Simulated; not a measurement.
Input and command of a calculation (plane waves; scalar-relativistic PAW potentials unless the input names others):

```yaml
crystal:
  lattice:
    - [0.0, 3.26896, -3.26896]
    - [3.26896, 3.26896, 0.0]
    - [3.26896, 0.0, -3.26896]
  atoms:
    - { symbol: Ag, position: [0.5, -0.0121133265, 0.5] }
    - { symbol: Ag, position: [0.5, 0.5, 0.5] }
    - { symbol: Ag, position: [0.0, 0.0, 0.5] }
    - { symbol: Ag, position: [0.0, 0.5, 0.5] }
    - { symbol: Ag, position: [0.5, 0.0, 0.0] }
    - { symbol: Ag, position: [0.5, 0.5, 0.0] }
    - { symbol: Ag, position: [0.0, 0.0, 0.0] }
    - { symbol: Ag, position: [0.0, 0.5, 0.0] }
basis:
  ecutwfc: 420
kpoints:
  mp_grid: { grid: [10, 10, 10] }
hamiltonian:
  xc: pbe
scf:
  occupations: { method: gaussian, width: 0.15 }
  max_iter: 80
output:
  forces: true
  eigenvalues: true
  stress: true
```

```bash
dft run input.yaml --threads 2 --pin off --max-ram 5120MiB --backend cpu --events-out ev --progress --plain --runs-dir out
```

Abridged log:
```
Basis set: ecut = 420 eV, 1363 PW (Γ), exchange–correlation on 64×64×64 points (8 copies of the dense FFT grid, shifted against one another)
Bands: 92, of which v1, the nominal top of the filled ones, is band 76 counted from 1 (75 counted from 0)
Symmetry: 4 space group operations
k-points: 171 of 1000 (time reversal used)
SCF iter   1: F=—  HF=-60673.179008 eV  |F-HF|=—  |Δ(HF+E_count)|=         —  Δρ=5.41e-3  dr2=4.19e-3  ethr=1.77e-3  ⟨swp⟩=5.3  Hψ=55218  notcnv=0  defer=434
SCF iter   2: F=—  HF=-60673.182269 eV  |F-HF|=—  |Δ(HF+E_count)|=   3.26e-3  Δρ=3.11e-3  dr2=1.61e-3  ethr=2.75e-6  ⟨swp⟩=2.1  Hψ=29230  notcnv=0  defer=438
SCF iter   3: F=—  HF=-60673.186513 eV  |F-HF|=—  |Δ(HF+E_count)|=   4.24e-3  Δρ=3.82e-4  dr2=6.24e-5  ethr=1.06e-6  ⟨swp⟩=2.0  Hψ=27065  notcnv=0  defer=438
SCF iter   4: F=—  HF=-60673.186549 eV  |F-HF|=—  |Δ(HF+E_count)|=   3.58e-5  Δρ=7.50e-5  dr2=2.11e-6  ethr=4.11e-8  ⟨swp⟩=2.0  Hψ=26149  notcnv=0  defer=438
SCF iter   5: F=—  HF=-60673.186549 eV  |F-HF|=—  |Δ(HF+E_count)|=   3.72e-7  Δρ=2.24e-5  dr2=2.54e-7  ethr=1.39e-9  ⟨swp⟩=2.0  Hψ=22537  notcnv=0  defer=438
SCF iter   6: F=-60673.186549 eV  HF=-60673.186549 eV  |F-HF|=1.21e-8  |Δ(HF+E_count)|=   3.82e-8  Δρ=6.50e-6  dr2=1.96e-8  ethr=6.58e-11  ⟨swp⟩=10.4  Hψ=72301  notcnv=0
SCF 1 converged in 6 iterations: F = -60673.186549 eV  dr2 = 1.96e-8
SCF converged after 6 iterations
Free energy (F): -60673.186549 eV
Harris-Foulkes:  -60673.186549 eV  (|F-HF|=1.21e-8)
Internal energy: -60673.169196 eV  (E = F + TS)
E sigma→0 (E₀):  -60673.177872 eV
Entropy (-TS):   -0.017353 eV (-2.169 meV/atom)
Fermi energy:    40.469893 eV
--- Forces (eV/Å), atoms counted from 1 ---
  atom   1  Ag     2.63194592     2.63194592     0.00000000
  atom   2  Ag    -1.67580835    -1.67580835     0.00000000
  atom   3  Ag     0.20165679    -0.74160541     0.91982392
  atom   4  Ag    -0.74160541     0.20165679    -0.91982392
  atom   5  Ag    -0.74160541     0.20165679     0.91982392
  atom   6  Ag     0.20165679    -0.74160541    -0.91982392
  atom   7  Ag     0.17679630     0.17679630     0.00000000
  atom   8  Ag    -0.05304012    -0.05304012     0.00000000
--- Stress (GPa, compression-positive) ---
      473.796742       0.303367       0.000000
        0.303367     473.796742       0.000000
        0.000000       0.000000     473.884066
  P = ⅓ Tr σ = 473.8258 GPa (4738.258 kbar)
```

The run was meant for a cell not far from equilibrium. What should be changed?

The fault is a lattice far too small (lattice vectors times 0.800). Setting it back cures it. The run converged all the same, with an energy at zero smearing 6.4 eV/atom above the reference's, pressure 473.83 GPa, largest force 3.722 eV/Å, no gap on the mesh, so convergence alone doesn't show that an input is right. A reference run of the cell with lattice vectors 0.0000 4.0862 -4.0862; 4.0862 4.0862 0.0000; 4.0862 0.0000 -4.0862 Å and the atoms in their places converged with pressure 4.75 GPa, largest force 0.407 eV/Å, no gap on the mesh.

The run took 21 s on 2 threads of Intel(R) Xeon(R) 6975P-C (Granite Rapids), with other jobs on the host, peak memory 1 GiB.